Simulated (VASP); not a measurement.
A run of VASP 6.6.1 is set up as follows.

INCAR

```
SYSTEM = ZrH2
PREC = Accurate ; ENCUT = 600
EDIFF = 1E-7 ; ISMEAR = -1
SIGMA = 0.05 ; LREAL = .False.
LASPH = .True. ; NELM = 80
ALGO = Fast ; ISIF = 3
LWAVE = .False. ; LCHARG = .False.
GGA = PE ; IBRION = 2
NSW = 40 ; EDIFFG = -0.005
PSTRESS = 200
```

The input KPOINTS:

```
regular mesh
0
Gamma
  10 10 10
  0 0 0
```

File POSCAR:

```
ZrH2
1.0
    0.0000000000      2.4092250000      2.4092250000
    2.4092250000      0.0000000000      2.4092250000
    2.4092250000      2.4092250000      0.0000000000
Zr H
1 2
Direct
    0.0000000000      0.0000000000      0.0000000000
    0.2500000000      0.2500000000      0.2500000000
    0.7500000000      0.7500000000      0.7500000000
```

Potentials or basis: VASP PAW PBE potentials, release 64 (Zr_sv, H).

The run is started by

```console
$ cat potpaw_PBE.64/Zr_sv/POTCAR potpaw_PBE.64/H/POTCAR > POTCAR
$ mpirun -np 1 vasp_std > vasp.out
```

Question: What does it give for the relaxed cell?

Answer: a = 3.269 Å, b = 3.269 Å, c = 3.269 Å, α = 60.00°, β = 60.00°, γ = 60.00°.

Question: Predict the relaxed volume.

Answer: 8.23 Å³/atom.

Question: Predict the band gap on the k mesh.

Answer: None (metal or under the smearing width).

Question: Estimate the space group after relaxing (to 0.05 Å).

Answer: Fm-3m (No. 225).

The path:
| step | energy change (eV) | largest force (eV/Å) | pressure (GPa) | volume (Å³) |
| --- | --- | --- | --- | --- |
| 1 | 0.0000 | 0.0000 | -0.75 | 27.97 |
| 2 | 0.3947 | 0.0000 | 32.85 | 23.36 |
| 3 | 0.1754 | 0.0000 | 20.00 | 24.70 |

Caveat: the cell is relaxed towards a set pressure, so the enthalpy falls and the energy may rise.

The PBE cell relaxation behind this (3 atoms in its input) took 2.9 min (wall time) on one MPI rank of Intel Xeon Platinum 8259CL (Skylake/Cascade Lake). The host was shared with other jobs, which can slow a run.
